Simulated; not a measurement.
Ca2AsI: the effect of functional

Ca2AsI:

```
I As Ca
1.0
     2.19850    1.26930    7.43000
    -2.19850    1.26930    7.43000
     0.00000   -2.53861    7.43000
I As Ca
1 1 2
Cartesian
  0.0000 0.0000 0.0000
  0.0000 0.0000 11.1450
  0.0000 0.0000 17.1343
  0.0000 0.0000 5.1557
```

Alike in all runs:

| Item | Value |
| --- | --- |
| Program | unnamed code |
| Task | band structure |
| Potentials or basis | built-in PAW |
| k mesh | 4 × 4 × 4 |
| Occupations | fermi-dirac, width 0.05 eV |
| Spin | no spin polarisation |

Problem. One run gave: gap on the mesh 2.25 eV; pressure 0.1 GPa; largest force 0.06 eV/Å. Which functional did it use?
A. PBE0
B. LDA
C. HSE06
D. r2SCAN
E. r2SCAN0

Solution. C.

```tsv
functional	cutoff	gap on the mesh (eV)	pressure (GPa)	largest force (eV/Å)
LDA	420 eV (not typed: the program's choice for these potentials)	1.45	-3.0	0.12
PBEsol	420 eV (not typed: the program's choice for these potentials)	1.48	-1.4	0.06
r2SCAN	500 eV (not typed: the program's choice for these potentials)	1.88	-0.1	0.04
HSE06	420 eV (not typed: the program's choice for these potentials)	2.25	0.1	0.06
PBE0	420 eV (not typed: the program's choice for these potentials)	2.93	0.1	0.07
r2SCAN0	500 eV (not typed: the program's choice for these potentials)	3.15	-0.1	0.07
```

Caveats: spin-orbit coupling is left out, which moves the levels of the heavy elements; the PAW data sets come from PBE, with cores solved anew for the run's functional, which leaves a small shift of forces and pressure; the thresholds are loose for stress (some runs).

Wall times with 4 atoms in the input: PBEsol band structure, 8.4 s; LDA band structure, 13 s; r2SCAN band structure, 15 s; PBE0 band structure, 8 min; HSE06 band structure, 8 min; r2SCAN0 band structure, 11 min. They ran on 2 threads of Arm Neoverse V2. Launch command: `dft run input.yaml --threads 2 --pin off --max-ram 5632MiB --backend cpu --events-out ev --progress --plain --runs-dir out`. This isn't a like-for-like benchmark. The hosts were shared with other jobs. The program was a development build.
